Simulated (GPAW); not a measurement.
# HgS (F-43m) in GPAW: further runs

One crystal, HgS, is run at these levels: PBE; tasks: single point.

All numbers are computed with GPAW 26.7.0; they aren't measurements. Logs are shortened: lines on timing, memory, paths and dates and some standing lists are left out, and cuts for length are marked. The log counts tension as positive stress, the text compression.

**1. Starting point**

Symmetry: F-43m, No. 216, cubic system. Conventional cell: a = 5.852 Å, b = 5.852 Å, c = 5.852 Å, α = 90.00°, β = 90.00°, γ = 90.00°. Around Hg (site symmetry -43m) lie 4 S at 2.53 Å. Around S (site symmetry -43m) lie 4 Hg at 2.53 Å.

Measurements of this composition are mostly on another form, of space group No. 152.

**2. Single point, PBE**

run.py reads:

```python
from ase.dft.bandgap import bandgap
from ase.io import read, write
from ase.units import Bohr, GPa
from gpaw import GPAW, PW
from gpaw.elf import elf_from_dft_calculation

atoms = read('HgS.xyz')

calc = GPAW(mode=PW(600),
            xc='PBE',
            kpts={'size': (8, 8, 8), 'gamma': True},
            occupations={'name': 'methfessel-paxton', 'order': 0, 'width': 0.022},
            nbands=18,
            convergence={'density': 1e-05, 'energy': 1e-05},
            maxiter=150,
            txt='gpaw.txt')
atoms.calc = calc
energy = atoms.get_potential_energy()
forces = atoms.get_forces()
stress = atoms.get_stress()
calc.write('gs.gpw')
write('result.traj', atoms)
print(f'Energy: {energy:.6f} eV')
print('Forces (eV/A):')
print(forces.round(4))
print('Stress (GPa):', (stress / GPa).round(3))
print('Fermi level:', round(calc.get_fermi_level(), 4), 'eV')
print(f'Gap: {bandgap(calc)[0]:.4f} eV, direct: {bandgap(calc, direct=True)[0]:.4f} eV')

# fields on the real-space grid
write('density.cube', atoms, data=calc.get_pseudo_density() * Bohr**3)
write('potential.cube', atoms, data=calc.get_electrostatic_potential())
write('elf.cube', atoms, data=elf_from_dft_calculation(calc).data)
```

HgS.xyz reads:

```xyz
2
Lattice="0.0000000000 2.9258500000 2.9258500000 2.9258500000 0.0000000000 2.9258500000 2.9258500000 2.9258500000 0.0000000000" Properties=species:S:1:pos:R:3 pbc="T T T"
Hg     0.0000000000      0.0000000000      0.0000000000
S      4.3887750000      4.3887750000      4.3887750000
```

Potentials or basis: GPAW PAW data sets (gpaw-data 1.2.1), pw.

Command:

```
$ OMP_NUM_THREADS=1 python run.py
```

gpaw.txt:

```text
__  _  _
 | _ |_)|_||  |
 |__||  | ||/\| - 26.7.0

Input parameters:
  mode=PW(ecut=600.0),
  convergence={'density': 1e-05, 'energy': 1e-05},
  kpts=MonkhorstPack(size=(8, 8, 8), gamma=True),
  maxiter=150,
  nbands=18,
  occupations=Occupations(name='methfessel-paxton', order=0, width=0.022),
  xc=XC(name='PBE')

Diagonalizing LCAO Hamiltonian
Converting LCAO to pw mode

                     S

       Hg

Atoms  # Å, Bohr magnetons
|   | symbol |        x |        y |        z |    initial magnetic moments |
|---|--------|----------|----------|----------|-----------------------------|
| 0 |     Hg | 0.000000 | 0.000000 | 0.000000 | ( 0.0000,  0.0000,  0.0000) |
| 1 |      S | 4.388775 | 4.388775 | 4.388775 | ( 0.0000,  0.0000,  0.0000) |

Unit cell  # Å
| periodic |        x |        y |        z |  lengths |    angles |
|----------|----------|----------|----------|----------|-----------|
|      yes | 0.000000 | 2.925850 | 2.925850 | 4.137777 | 60.000000 |
|      yes | 2.925850 | 0.000000 | 2.925850 | 4.137777 | 60.000000 |
|      yes | 2.925850 | 2.925850 | 0.000000 | 4.137777 | 60.000000 |

Number of symmetries: 24
Symmetry operations  # r_c * U_cc + t_c -> r_c
|    | kind |            matrix            |
|----|------|------------------------------|
|  0 |  E   |  1, 0, 0,  0, 1, 0,  0, 0, 1 |
|  1 |  σ   |  1, 0, 0,  0, 0, 1,  0, 1, 0 |
|  2 |  σ   |  1, 0,-1,  0, 1,-1,  0, 0,-1 |
|  3 |  C3  |  1, 0,-1,  0, 0,-1,  0, 1,-1 |
|  4 |  C3  |  1,-1, 0,  0,-1, 1,  0,-1, 0 |
|  5 |  σ   |  1,-1, 0,  0,-1, 0,  0,-1, 1 |
|  6 |  σ   |  0, 1, 0,  1, 0, 0,  0, 0, 1 |
|  7 |  C3  |  0, 1, 0,  0, 0, 1,  1, 0, 0 |
|  8 |  C2  |  0, 1,-1,  1, 0,-1,  0, 0,-1 |
|  9 |  S4  |  0, 1,-1,  0, 0,-1,  1, 0,-1 |
| 10 |  C3  |  0, 0, 1,  1, 0, 0,  0, 1, 0 |
| 11 |  σ   |  0, 0, 1,  0, 1, 0,  1, 0, 0 |
| 12 |  S4  |  0, 0,-1,  1, 0,-1,  0, 1,-1 |
| 13 |  C3  |  0, 0,-1,  0, 1,-1,  1, 0,-1 |
| 14 |  S4  |  0,-1, 1,  1,-1, 0,  0,-1, 0 |
| 15 |  C2  |  0,-1, 1,  0,-1, 0,  1,-1, 0 |
| 16 |  C3  |  0,-1, 0,  1,-1, 0,  0,-1, 1 |
| 17 |  S4  |  0,-1, 0,  0,-1, 1,  1,-1, 0 |
| 18 |  S4  | -1, 1, 0, -1, 0, 1, -1, 0, 0 |
| 19 |  C3  | -1, 1, 0, -1, 0, 0, -1, 0, 1 |
| 20 |  C3  | -1, 0, 1, -1, 1, 0, -1, 0, 0 |
| 21 |  S4  | -1, 0, 1, -1, 0, 0, -1, 1, 0 |
| 22 |  σ   | -1, 0, 0, -1, 1, 0, -1, 0, 1 |
| 23 |  C2  | -1, 0, 0, -1, 0, 1, -1, 1, 0 |

BZ-sampling:
  Number of BZ points: 512
  Number of IBZ points: 29

  Monkhorst-Pack size: [8, 8, 8]
  Monkhorst-Pack shift: [0.0625, 0.0625, 0.0625]

K-points  # in reciprocal-cell coordinates
|     |                                coordinates |     weight |
|-----|--------------------------------------------|------------|
|   0 | (  0.00000000,   0.00000000,   0.00000000) | 0.00195312 |
|   1 | (  0.12500000,   0.12500000,   0.00000000) | 0.01171875 |
|   2 | (  0.12500000,   0.12500000,   0.12500000) | 0.01562500 |
|   3 | (  0.25000000,   0.12500000,   0.12500000) | 0.02343750 |
|   4 | (  0.25000000,   0.25000000,   0.00000000) | 0.01171875 |
|   5 | (  0.25000000,   0.25000000,   0.12500000) | 0.04687500 |
|   6 | (  0.25000000,   0.25000000,   0.25000000) | 0.01562500 |
|   7 | (  0.37500000,   0.25000000,  -0.37500000) | 0.04687500 |
|   8 | (  0.37500000,   0.25000000,   0.12500000) | 0.04687500 |
|   9 | (  0.37500000,   0.25000000,   0.25000000) | 0.04687500 |
| ... |                                            |            |
|  28 | (  0.50000000,   0.50000000,   0.50000000) | 0.00781250 |

Plane wave coefficients: 1700
Cutoff: 600.0 eV

Spin-components: 1 (collinear spins)
Bands:           18
Projectors:      11
Spin-degeneracy: 2
Datatype:        complex128

Parallelization:
  kpt:    1
  domain: 1
  band:   1

Density:
  Valence electrons: 24.0
  Components: 1
  Grid points: [24 24 24]
  Charge: 0.0  # |e|

Potential:
  Grid points: [24 24 24]

species:
  Hg:
    name:    Mercury
    Z:       80.0
    valence: 18
    core:    62
    charge:  0.0  # [|e|]
    compensation charges:
      type: gauss
      rc: 0.41  # [Å]
      lmax: 2
    cutoffs:
      filter: 2.17  # [Å]
      core: 2.06  # [Å]
    projectors
    | kind |    occ | energy [eV] | rcut [Å] |
    |------|--------|-------------|----------|
    |   6s |  2.000 |      -6.783 |    1.307 |
    |   5p |  6.000 |     -66.572 |    1.291 |
    |   6p |  0.000 |      -1.056 |    1.291 |
    |   5d | 10.000 |      -9.891 |    1.302 |
    |    s |        |      20.429 |    1.307 |
    |    d |        |      17.320 |    1.302 |

    Using partial waves for Hg as LCAO basis

  S:
    name:    Sulfur
    Z:       16.0
    valence: 6
    core:    10
    charge:  0.0  # [|e|]
    compensation charges:
      type: gauss
      rc: 0.24  # [Å]
      lmax: 2
    cutoffs:
      filter: 1.77  # [Å]
      core: 1.66  # [Å]
    projectors
    | kind |    occ | energy [eV] | rcut [Å] |
    |------|--------|-------------|----------|
    |   3s |  2.000 |     -17.254 |    0.974 |
    |   3p |  4.000 |      -7.008 |    0.979 |
    |    s |        |       9.957 |    0.974 |
    |    p |        |      20.203 |    0.979 |
    |    d |        |       0.000 |    0.900 |

    Using partial waves for S as LCAO basis

Reference energy: -544013.398625  # eV

eigensolver:
  PPCG
  Converge bands: occupied
  niter=2

density mixing:
  MSR1-Mixer
  Pratt-step length: 0.05
  Maximum mixing coefficient: 0.75
  Old densities: 10
  SVD Regularization: 0.005
  Good broyden scale: 1.0
  Trust region scale: 1.0
  Backstep threshold: 4.0
  History deletion threshold: 6.0
  Fourier metric: weight=20.0, sigma=0.015

occupation numbers:
  Methfessel-Paxton:
    width: 0.0220  # eV
    order: 0

poisson solver:
  ecut: 4800.0  # eV

xc functional:
  name: PBE with 2 nearest neighbor stencil

convergence criteria:
- Maximum integral of absolute [dens]ity change: 1e-05 electrons / valence electron
- Maximum [total energy] change in last 3 cyles: 1e-05 eV / valence electron
- Maximum integral of absolute [eigenst]ate change: 4e-08 eV^2 / valence electron
maximum number of iterations: 150

SCF iterations
|iter     | |      energy | eigst |  dens |
|---------|-|-------------|-------|-------|
|iter:   1| |   -5.630487 | -0.07 |       |
|iter:   2| |   -5.545352 | -1.92 | -1.29 |
|iter:   3| |   -5.292068 | -1.58 | -1.34 |
|iter:   4| |   -5.305651 | -2.54 | -1.87 |
|iter:   5| |   -5.312087 | -3.11 | -2.24 |
|iter:   6| |   -5.312744 | -4.30 | -3.02 |
|iter:   7| |   -5.312838 | -4.91 | -3.57 |
|iter:   8| |   -5.312839c| -6.57 | -4.24 |
|iter:   9| |   -5.312840c| -7.43c| -4.90 |
|iter:  10| |   -5.312840c| -7.99c| -5.76c|

Converged in 10 steps
Energy contributions relative to reference atoms: (reference = -544013.398625)

Energy contributions:
  Kinetic:          33.623212
  Coulomb:         -28.031368
  Zero:             -2.111727
  External:          0.000000
  Xc:               -8.792923
  Entropy:          -0.000066
  Spinorbit:         0.000000
  ----------------------------
  Free energy:      -5.312873
  Extrapolated:     -5.312840

dipole moment: (-17.277472, -17.277472, -17.277472)  # |e|*Ang

Fermi level: 4.415
Eigenvalues  # (at kpt = [0.000, 0.000, 0.000])
| band index |      eig [eV] | occ [0-2] |
|------------|---------------|-----------|
|          0 |       -58.388 |     2.000 |
|        ... |               |           |
|          5 |        -2.788 |     2.000 |
|          6 |        -2.788 |     2.000 |
|          7 |        -1.907 |     2.000 |
|          8 |        -1.907 |     2.000 |
|          9 |         4.061 |     2.000 |
|         10 |         4.408 |     1.333 |
|         11 |         4.408 |     1.333 |
|         12 |         4.408 |     1.333 |
|         13 |        10.423 |     0.000 |
|         14 |        10.423 |     0.000 |
|         15 |        10.423 |     0.000 |
|         16 |        14.507 |     0.000 |
|         17 |        15.852 |     0.000 |

No gap
No difference between direct/indirect transitions

Forces  # eV/Ang
|        x |        y |       z |
|----------|----------|---------|
| -0.00000 | -0.00000 | 0.00000 |  # Hg   0
|  0.00000 |  0.00000 | 0.00000 |  # S    1

Stress tensor  # eV/Ang^3
|         x |         y |         z |
|-----------|-----------|-----------|
| -0.029909 |  0.000000 |  0.000000 |
|  0.000000 | -0.029909 |  0.000000 |
|  0.000000 |  0.000000 | -0.029909 |

# Writing to gs.gpw (mode='')
```

Wall time 19 s (1 thread of Arm Neoverse V1, shared host); peak memory 0.16 GiB.

Results:

```yaml
Free_energy: -5.3129 eV
Pressure: 4.8 GPa
Band_gap_on_the_k_mesh: none (metal or under the smearing width)
```

Spin-orbit coupling is left out, which matters for the levels of Hg.

**3. Single point, PBE**

run.py reads:

```python
from ase.dft.bandgap import bandgap
from ase.io import read, write
from ase.units import GPa
from gpaw import GPAW, PW

atoms = read('POSCAR')

calc = GPAW(mode=PW(600),
            xc='PBE',
            kpts={'size': (8, 8, 8), 'gamma': True},
            occupations={'name': 'methfessel-paxton', 'order': 0, 'width': 0.023},
            nbands=18,
            convergence={'density': 1e-05, 'energy': 1e-05},
            maxiter=150,
            txt='gpaw.txt')
atoms.calc = calc
energy = atoms.get_potential_energy()
forces = atoms.get_forces()
stress = atoms.get_stress()
calc.write('gs.gpw')
write('result.traj', atoms)
print(f'Energy: {energy:.6f} eV')
print('Forces (eV/A):')
print(forces.round(4))
print('Stress (GPa):', (stress / GPa).round(3))
print('Fermi level:', round(calc.get_fermi_level(), 4), 'eV')
print(f'Gap: {bandgap(calc)[0]:.4f} eV, direct: {bandgap(calc, direct=True)[0]:.4f} eV')
```

POSCAR reads:

```
HgS
1.0
    0.0000000000      2.9258500000      2.9258500000
    2.9258500000      0.0000000000      2.9258500000
    2.9258500000      2.9258500000      0.0000000000
Hg S
1 1
Direct
    0.0000000000      0.0000000000      0.0000000000
    0.7500000000      0.7500000000      0.7500000000
```

Potentials or basis: GPAW PAW data sets (gpaw-data 1.2.1), pw.

Command:

```
$ OMP_NUM_THREADS=1 python run.py
```

Wall time 19 s (1 thread of Arm Neoverse V1, shared host); peak memory 0.16 GiB.

It converged, with:

```
Free energy            : -5.3129 eV
Pressure               : 4.8 GPa
Band gap on the k mesh : none (metal or under the smearing width)
```

Levels at points of the mesh, in eV from the Fermi level:
| k point | band 8 | band 9 | band 10 | band 11 | band 12 | band 13 | band 14 |
| --- | --- | --- | --- | --- | --- | --- | --- |
| (0.00, 0.00, 0.00) | -6.32 | -6.32 | -0.35 | -0.01 | -0.01 | -0.01 | 6.01 |
| (0.50, 0.50, 0.00) | -6.17 | -5.88 | -4.84 | -2.35 | -2.35 | 3.32 | 3.42 |
| (0.50, 0.50, 0.50) | -6.25 | -5.90 | -5.47 | -0.99 | -0.99 | 1.69 | 6.74 |

**4. Single point, PBE**

run.py, as its differences from that of step 3:

```diff
@@ -2,4 +2,5 @@
 from ase.io import read, write
-from ase.units import GPa
+from ase.units import Bohr, GPa
 from gpaw import GPAW, PW
+from gpaw.elf import elf_from_dft_calculation
 
@@ -10,3 +11,3 @@
             kpts={'size': (8, 8, 8), 'gamma': True},
-            occupations={'name': 'methfessel-paxton', 'order': 0, 'width': 0.023},
+            occupations={'name': 'methfessel-paxton', 'order': 0, 'width': 0.024},
             nbands=18,
@@ -27 +28,6 @@
 print(f'Gap: {bandgap(calc)[0]:.4f} eV, direct: {bandgap(calc, direct=True)[0]:.4f} eV')
+
+# fields on the real-space grid
+write('density.cube', atoms, data=calc.get_pseudo_density() * Bohr**3)
+write('potential.cube', atoms, data=calc.get_electrostatic_potential())
+write('elf.cube', atoms, data=elf_from_dft_calculation(calc).data)
```

POSCAR is that of step 3.

Command:

```
$ OMP_NUM_THREADS=1 python run.py
```

Run time: 19 s. Hardware: 1 thread of Arm Neoverse V1, shared host; peak memory 0.16 GiB.

It converged, with:

```
Free energy            : -5.3129 eV
Pressure               : 4.8 GPa
Band gap on the k mesh : none (metal or under the smearing width)
```

Levels at points of the mesh, in eV from the Fermi level:
```tsv
k point	band 10	band 11	band 12	band 13	band 14
(0.00, 0.00, 0.00)	-0.35	-0.01	-0.01	-0.01	6.01
(0.50, 0.50, 0.00)	-4.84	-2.35	-2.35	3.32	3.42
(0.50, 0.50, 0.50)	-5.48	-0.99	-0.99	1.69	6.74
```

**5. The runs side by side**

| smearing | gap on the mesh (eV) | pressure (GPa) |
| --- | --- | --- |
| gaussian 0.022 eV | none | 4.8 |
| gaussian 0.023 eV | none | 4.8 |
| gaussian 0.024 eV | none | 4.8 |

Alike in all rows: task single point; level PBE; potentials or basis GPAW PAW data sets (gpaw-data 1.2.1), pw; no spin polarisation; cell as given; k mesh 8 × 8 × 8; cutoff (eV) 600.

Every run on the cell as given and a fine mesh finds a metal.

Total energies depend on the potentials used, so only differences within one code and one set of settings carry meaning.
